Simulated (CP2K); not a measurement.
Runs of CP2K 2026.2 on CSO. The structure is trigonal, space group R3m (No. 160). The conventional cell has a = 6.588 Å, b = 6.588 Å, c = 6.071 Å, α = 90.00°, β = 90.00°, γ = 120.00°. S (site symmetry 3m) has 1 C at 1.56 Å as nearest neighbours. O (site symmetry 3m) is surrounded by 1 C at 1.18 Å. C (site symmetry 3m) has 1 O at 1.18 Å as nearest neighbours. The cell comes from a database or a generator and needn't be the stable form of this composition.

| level | potentials or basis | smearing | EPS_DEFAULT | NGRIDS | points a segment of the path (NPOINTS) | bands added on the path | gap on the mesh (eV) | pressure (GPa) | largest force (eV/Å) |
| --- | --- | --- | --- | --- | --- | --- | --- | --- | --- |
| SCAN | POTENTIAL_UZH S GTH-SCAN-q6, O GTH-SCAN-q6, C GTH-SCAN-q4; TZVP-MOLOPT-SCAN-GTH basis | fermi-dirac 0.1 eV | 1.0E-9 | 4 | 10 | 6 | (b) | -1.5 | (c) |
| r2SCAN | POTENTIAL_UZH S GTH-SCAN-q6, O GTH-SCAN-q6, C GTH-SCAN-q4; TZVP-MOLOPT-SCAN-GTH basis | fermi-dirac 0.05 eV | 1.0E-10 | 5 | 8 | 4 | 5.42 | -1.2 | - |
| TASK | POTENTIAL_UZH S GTH-SCAN-q6, O GTH-SCAN-q6, C GTH-SCAN-q4; TZVP-MOLOPT-SCAN-GTH basis | fermi-dirac 0.1 eV | 1.0E-10 | 5 | 10 | 4 | 6.10 | 1.3 | (a) |
| TB-mBJ | POTENTIAL_UZH S GTH-PBE-q6, O GTH-PBE-q6, C GTH-PBE-q4; TZVP-MOLOPT-PBE-GTH basis | fermi-dirac 0.05 eV | 1.0E-10 | 5 | 10 | 6 | 5.37 | - | - |

Alike in all rows: task band structure; no spin polarisation; cell as given; k mesh 7 × 7 × 7.

Question: Fill in the values left out.

Answer: (a) 1.37; (b) 5.47; (c) 1.19.

Caveats: the basis of atomic orbitals isn't converged, which shifts pressures, moduli and gaps; the potentials were made for another functional, which shifts forces and pressure (some runs); forces of over 1 eV/Å show positions far from the minimum, so gaps and moduli don't describe the material at rest (some runs); the forces don't sum to zero, a sign of grid noise (some runs); this is a model potential without an energy functional, so only levels have meaning (some runs).

Wall times with 3 atoms in the input: r2SCAN band structure, 22 s; SCAN band structure, 23 s; TASK band structure, 27 s; TB-mBJ band structure, 63 s. They ran on one thread of Arm Neoverse V2. Launch command: `OMP_NUM_THREADS=1 cp2k.psmp -i cso_bands.inp -o cso_bands.out`. This isn't a like-for-like benchmark. The hosts were shared with other jobs.
